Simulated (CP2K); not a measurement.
# SnS2 (Berndtite-2T) (P1) in CP2K: convergence with supercell

Aim: find how far supercell must go before the results for SnS2 (Berndtite-2T) settle, at PBE. This setting moves, with any that are tied to it; all else stays.

Program: CP2K 2026.2. These are calculated values, not measurements. Logs are shortened: lines on timing, memory, paths and dates and some standing lists are left out, and cuts for length are marked.

## 1. The cell of the first run

The typed cell holds 3 atoms: a = 3.639 Å, b = 3.639 Å, c = 5.868 Å, α = 90.00°, β = 90.00°, γ = 120.00°.

The cell isn't the ideal one: atoms moved at random, drawn with an rms of 0.15 Å.

## 2. With supercell 1 × 1 × 1

sns2_converge.inp reads:

```
&GLOBAL
  PROJECT sns2_converge
  RUN_TYPE ENERGY_FORCE
  PRINT_LEVEL LOW
&END GLOBAL
&FORCE_EVAL
  METHOD QS
  STRESS_TENSOR ANALYTICAL
  &DFT
    BASIS_SET_FILE_NAME BASIS_MOLOPT
    POTENTIAL_FILE_NAME GTH_POTENTIALS
    &MGRID
      CUTOFF 450
      REL_CUTOFF 60
      NGRIDS 4
    &END MGRID
    &QS
      METHOD GPW
      EPS_DEFAULT 1.0E-9
    &END QS
    &SCF
      SCF_GUESS ATOMIC
      EPS_SCF 1.0E-6
      MAX_SCF 100
      ADDED_MOS 7
      CHOLESKY RESTORE
      &DIAGONALIZATION ON
        ALGORITHM STANDARD
      &END DIAGONALIZATION
      &MIXING ON
        METHOD BROYDEN_MIXING
        ALPHA 0.4
        BETA 1.5
        NBUFFER 8
      &END MIXING
      &SMEAR ON
        METHOD FERMI_DIRAC
        ELECTRONIC_TEMPERATURE [K] 580.226
      &END SMEAR
    &END SCF
    &XC
      &XC_FUNCTIONAL PBE
      &END XC_FUNCTIONAL
    &END XC
    &PRINT
      &MULLIKEN ON
      &END MULLIKEN
      &MO ON
        ENERGIES T
        OCCUPATION_NUMBERS T
        &EACH
          QS_SCF 0
        &END EACH
        ADD_LAST NUMERIC
      &END MO
    &END PRINT
  &END DFT
  &SUBSYS
    &CELL
      ABC 3.6390000000 3.6390000000 5.8680000000
      ALPHA_BETA_GAMMA 90.0000000000 90.0000000000 119.9999999998
      PERIODIC XYZ
      MULTIPLE_UNIT_CELL 1 1 1
    &END CELL
    &COORD
      SCALED
      Sn  -0.0155010000 0.0123480000 -0.0143430000
      S   0.6601970000 0.3117350000 0.7344360000
      S   0.2960970000 0.6714290000 0.2380700000
    &END COORD
    &TOPOLOGY
      MULTIPLE_UNIT_CELL 1 1 1
    &END TOPOLOGY
    &KIND Sn
      BASIS_SET DZVP-MOLOPT-SR-GTH-q4
      POTENTIAL GTH-PBE-q4
    &END KIND
    &KIND S
      BASIS_SET DZVP-MOLOPT-SR-GTH-q6
      POTENTIAL GTH-PBE-q6
    &END KIND
    &PRINT
      &ATOMIC_COORDINATES ON
      &END ATOMIC_COORDINATES
      &CELL ON
      &END CELL
    &END PRINT
  &END SUBSYS
  &PRINT
    &FORCES ON
    &END FORCES
    &STRESS_TENSOR ON
    &END STRESS_TENSOR
  &END PRINT
&END FORCE_EVAL
```

Potentials or basis: GTH_POTENTIALS Sn GTH-PBE-q4, S GTH-PBE-q6; DZVP-MOLOPT-SR-GTH basis.

Launch:

```sh
OMP_NUM_THREADS=1 cp2k.psmp -i sns2_converge.inp -o sns2_converge.out
```

It took 13 s on 1 thread of Arm Neoverse V1, shared host; peak memory 0.25 GiB.

What came out:

```yaml
Free_energy: -636.7313 eV
Pressure: 40.1 GPa
Largest_force: 1.317 eV/Å
Band_gap_on_the_k_mesh: 1.35 eV
Mulliken_charges: Sn +0.66; S -0.33 e
```

## 3. With supercell 2 × 1 × 1

sns2_converge.inp: that of step 2 with these lines changed.

```diff
@@ -24,3 +24,3 @@
       MAX_SCF 100
-      ADDED_MOS 7
+      ADDED_MOS 15
       CHOLESKY RESTORE
@@ -62,3 +62,3 @@
       PERIODIC XYZ
-      MULTIPLE_UNIT_CELL 1 1 1
+      MULTIPLE_UNIT_CELL 2 1 1
     &END CELL
@@ -71,3 +71,3 @@
     &TOPOLOGY
-      MULTIPLE_UNIT_CELL 1 1 1
+      MULTIPLE_UNIT_CELL 2 1 1
     &END TOPOLOGY
```

Potentials or basis: GTH_POTENTIALS Sn GTH-PBE-q4, S GTH-PBE-q6; DZVP-MOLOPT-SR-GTH basis.

Launch:

```sh
OMP_NUM_THREADS=1 cp2k.psmp -i sns2_converge.inp -o sns2_converge.out
```

It took 23 s on 1 thread of Arm Neoverse V1, shared host; peak memory 0.36 GiB.

What came out:

```
Free energy            : -1291.3406 eV
Pressure               : 19.1 GPa
Largest force          : 1.056 eV/Å
Band gap on the k mesh : 1.42 eV
Mulliken charges       : Sn +0.37; S -0.19, -0.18 e
```

## 4. With supercell 2 × 2 × 1

sns2_converge.inp: that of step 3 with these lines changed.

```diff
@@ -24,3 +24,3 @@
       MAX_SCF 100
-      ADDED_MOS 15
+      ADDED_MOS 31
       CHOLESKY RESTORE
@@ -62,3 +62,3 @@
       PERIODIC XYZ
-      MULTIPLE_UNIT_CELL 2 1 1
+      MULTIPLE_UNIT_CELL 2 2 1
     &END CELL
@@ -71,3 +71,3 @@
     &TOPOLOGY
-      MULTIPLE_UNIT_CELL 2 1 1
+      MULTIPLE_UNIT_CELL 2 2 1
     &END TOPOLOGY
```

Launch:

```sh
OMP_NUM_THREADS=1 cp2k.psmp -i sns2_converge.inp -o sns2_converge.out
```

Run time: 37 s. Hardware: 1 thread of Arm Neoverse V1, shared host; peak memory 0.58 GiB.

What came out:

| Quantity | Value |
| --- | --- |
| Free energy | -2599.4524 eV |
| Pressure | 9.1 GPa |
| Largest force | 1.260 eV/Å |
| Band gap on the k mesh | 1.50 eV |
| Mulliken charges | Sn +0.24; S -0.12 e |

## 5. With supercell 2 × 2 × 2

sns2_converge.inp: that of step 4 with these lines changed.

```diff
@@ -24,3 +24,3 @@
       MAX_SCF 100
-      ADDED_MOS 31
+      ADDED_MOS 63
       CHOLESKY RESTORE
@@ -62,3 +62,3 @@
       PERIODIC XYZ
-      MULTIPLE_UNIT_CELL 2 2 1
+      MULTIPLE_UNIT_CELL 2 2 2
     &END CELL
@@ -71,3 +71,3 @@
     &TOPOLOGY
-      MULTIPLE_UNIT_CELL 2 2 1
+      MULTIPLE_UNIT_CELL 2 2 2
     &END TOPOLOGY
```

Launch:

```sh
OMP_NUM_THREADS=1 cp2k.psmp -i sns2_converge.inp -o sns2_converge.out
```

Wall time 80 s (1 thread of Arm Neoverse V1, shared host); peak memory 1 GiB.

It converged, with:

* Free energy: -5198.1282 eV
* Pressure: 10.5 GPa
* Largest force: 0.971 eV/Å
* Band gap on the k mesh: 1.20 eV
* Mulliken charges: Sn +0.23; S -0.11 e

## 6. With supercell 3 × 2 × 2

sns2_converge.inp: that of step 5 with these lines changed.

```diff
@@ -24,3 +24,3 @@
       MAX_SCF 100
-      ADDED_MOS 63
+      ADDED_MOS 94
       CHOLESKY RESTORE
@@ -62,3 +62,3 @@
       PERIODIC XYZ
-      MULTIPLE_UNIT_CELL 2 2 2
+      MULTIPLE_UNIT_CELL 3 2 2
     &END CELL
@@ -71,3 +71,3 @@
     &TOPOLOGY
-      MULTIPLE_UNIT_CELL 2 2 2
+      MULTIPLE_UNIT_CELL 3 2 2
     &END TOPOLOGY
```

Potentials or basis: GTH_POTENTIALS Sn GTH-PBE-q4, S GTH-PBE-q6; DZVP-MOLOPT-SR-GTH basis.

Launch:

```sh
OMP_NUM_THREADS=1 cp2k.psmp -i sns2_converge.inp -o sns2_converge.out
```

Run time: 2 min. Hardware: 1 thread of Arm Neoverse V1, shared host; peak memory 1.5 GiB.

It converged, with:

```yaml
Free_energy: -7808.3983 eV
Pressure: 7.6 GPa
Largest_force: 1.027 eV/Å
Band_gap_on_the_k_mesh: 1.25 eV
Mulliken_charges: Sn +0.18; S -0.09 e
```

## 7. With supercell 3 × 3 × 2

sns2_converge.inp: that of step 6 with these lines changed.

```diff
@@ -24,3 +24,3 @@
       MAX_SCF 100
-      ADDED_MOS 94
+      ADDED_MOS 141
       CHOLESKY RESTORE
@@ -62,3 +62,3 @@
       PERIODIC XYZ
-      MULTIPLE_UNIT_CELL 3 2 2
+      MULTIPLE_UNIT_CELL 3 3 2
     &END CELL
@@ -71,3 +71,3 @@
     &TOPOLOGY
-      MULTIPLE_UNIT_CELL 3 2 2
+      MULTIPLE_UNIT_CELL 3 3 2
     &END TOPOLOGY
```

Potentials or basis: GTH_POTENTIALS Sn GTH-PBE-q4, S GTH-PBE-q6; DZVP-MOLOPT-SR-GTH basis.

Launch:

```sh
OMP_NUM_THREADS=1 cp2k.psmp -i sns2_converge.inp -o sns2_converge.out
```

sns2_converge.out:

```text

 CP2K| version string:                                       CP2K version 2026.2
 CP2K| Input file name                                         sns2_converge.inp

 GLOBAL| Force Environment number                                              1
 GLOBAL| Basis set file name                                        BASIS_MOLOPT
 GLOBAL| Potential file name                                      GTH_POTENTIALS
 GLOBAL| MM Potential file name                                     MM_POTENTIAL
 GLOBAL| Coordinate file name                                      __STD_INPUT__
 GLOBAL| Method name                                                        CP2K
 GLOBAL| Project name                                              sns2_converge
 GLOBAL| Run type                                                   ENERGY_FORCE
 GLOBAL| FFT library                                                       FFTW3
[... 8 lines left out ...]
 GLOBAL| CPU model name                                                  UNKNOWN

 CELL_UC| Volume [angstrom^3]:                                         67.295318
 CELL_UC| Vector a [angstrom]     3.639     0.000     0.000   |a| =     3.639000
 CELL_UC| Vector b [angstrom]    -1.819     3.151     0.000   |b| =     3.639000
 CELL_UC| Vector c [angstrom]     0.000     0.000     5.868   |c| =     5.868000
 CELL_UC| Angle (b,c), alpha [degree]:                                 90.000000
 CELL_UC| Angle (a,c), beta  [degree]:                                 90.000000
 CELL_UC| Angle (a,b), gamma [degree]:                                120.000000
 CELL_UC| Numerically orthorhombic:                                           NO
 CELL_UC| Periodicity                                                        XYZ

 CELL| Volume [angstrom^3]:                                          1211.315719
 CELL| Vector a [angstrom]:      10.917     0.000     0.000   |a| =    10.917000
 CELL| Vector b [angstrom]:      -5.458     9.454     0.000   |b| =    10.917000
 CELL| Vector c [angstrom]:       0.000     0.000    11.736   |c| =    11.736000
[... 176 lines left out ...]
 MO|      6              -0.330202              -8.985243               2.000000
[... 277 lines left out ...]
 MO|    284               0.626657              17.052198               0.000000
 MO|    285               0.629338              17.125150               0.000000
 MO| Sum:                                                             288.000000
 MO| E(Fermi):            0.169832 a.u.          4.621373 eV

 !-----------------------------------------------------------------------------!
                     Mulliken Population Analysis

 #  Atom  Element  Kind  Atomic population                           Net charge
       1     Sn       1          3.838695                              0.161305
       2     S        2          6.080160                             -0.080160
       3     S        2          6.081145                             -0.081145
       4     Sn       1          3.838694                              0.161306
       5     S        2          6.080161                             -0.080161
       6     S        2          6.081145                             -0.081145
[... 46 lines left out ...]
      53     S        2          6.080160                             -0.080160
      54     S        2          6.081145                             -0.081145
 # Total charge                            288.000000                  0.000000

 !-----------------------------------------------------------------------------!

 ENERGY| Total FORCE_EVAL ( QS ) energy [hartree]           -430.660069773757755

 FORCES| Atomic forces [hartree/bohr]
 FORCES|   Atom     x               y               z               |f|
 FORCES|      1  4.60357907E-03 -8.13181077E-03  3.29485956E-03   9.90834932E-03
 FORCES|      2 -1.11556479E-02  8.24846567E-03 -8.20226305E-03   1.61171581E-02
 FORCES|      3  6.55190097E-03 -1.17740527E-04  4.90738703E-03   8.18680136E-03
 FORCES|      4  4.60361420E-03 -8.13179128E-03  3.29484010E-03   9.90834317E-03
 FORCES|      5 -1.11556534E-02  8.24844096E-03 -8.20227916E-03   1.61171575E-02
 FORCES|      6  6.55189821E-03 -1.17754957E-04  4.90743338E-03   8.18682715E-03
[... 46 lines left out ...]
 FORCES|     53 -1.11556448E-02  8.24844735E-03 -8.20223702E-03   1.61171334E-02
 FORCES|     54  6.55186750E-03 -1.17734110E-04  4.90741692E-03   8.18679240E-03
 FORCES| Sum    -3.37124726E-06 -1.98383952E-05 -3.76280908E-07
 FORCES| Total atomic force                                       2.01263216E-05

 STRESS| Analytical stress tensor [bar]
 STRESS|                        x                   y                   z
 STRESS|      x        8.61727981858E+04  -5.38031916791E+03   2.62834643368E+04
 STRESS|      y       -5.38031916791E+03   8.18184792814E+04  -1.21048726595E+04
 STRESS|      z        2.62834643368E+04  -1.21048726595E+04   3.68356036301E+04
 STRESS| 1/3 Trace                                             6.82756270324E+04
 STRESS| Determinant                                           1.92919095867E+14

 STRESS| Eigenvectors and eigenvalues of the analytical stress tensor [bar]
 STRESS|                        1                   2                   3
 STRESS| Eigenvalues   2.40329231957E+04   7.83832381162E+04   1.02410719785E+05
 STRESS|      x          -0.373192625130      0.470635401341      0.799518344726
 STRESS|      y           0.156801927405      0.881377457228     -0.445630938617
 STRESS|      z           0.914407141328      0.040940162373      0.402720105028
```

Wall time 3.1 min (1 thread of Arm Neoverse V1, shared host); peak memory 2.1 GiB.

What came out:

| Property | Result |
| --- | --- |
| Free energy | -11718.8565 eV |
| Pressure | 6.8 GPa |
| Largest force | 0.829 eV/Å |
| Band gap on the k mesh | 1.66 eV |
| Mulliken charges | Sn +0.16; S -0.08 e |

## 8. The series at a glance

```csv
supercell,"energy less the tightest run, at zero smearing (meV/atom)",pressure (GPa),largest force (eV/Å),gap on the mesh (eV),SCF cycles,CPU time (s),peak memory (GiB)
1 × 1 × 1,4772.11,40.13,1.317,1.355,17,13,0.25
2 × 1 × 1,1792.43,19.13,1.056,1.420,17,23,0.36
2 × 2 × 1,394.82,9.07,1.260,1.500,14,37,0.58
2 × 2 × 2,427.19,10.49,0.971,1.200,16,80,1
3 × 2 × 2,115.91,7.60,1.027,1.246,16,120,1.5
3 × 3 × 2,0.00,6.83,0.829,1.659,16,190,2.1
```

Not settled before the last step: the energy (to 1 meV/atom), the pressure (to 0.1 GPa), the largest force (to 0.005 eV/Å), the gap on the mesh (to 0.01 eV). The tightest run that finished is the yardstick and may itself not be fully converged.

Caveats: a small supercell at the Gamma point samples the zone coarsely, so gaps, energies and pressures aren't converged; spin-orbit coupling is left out, which moves the levels of the heavy elements; the basis of atomic orbitals isn't converged, which shifts pressures, moduli and gaps.
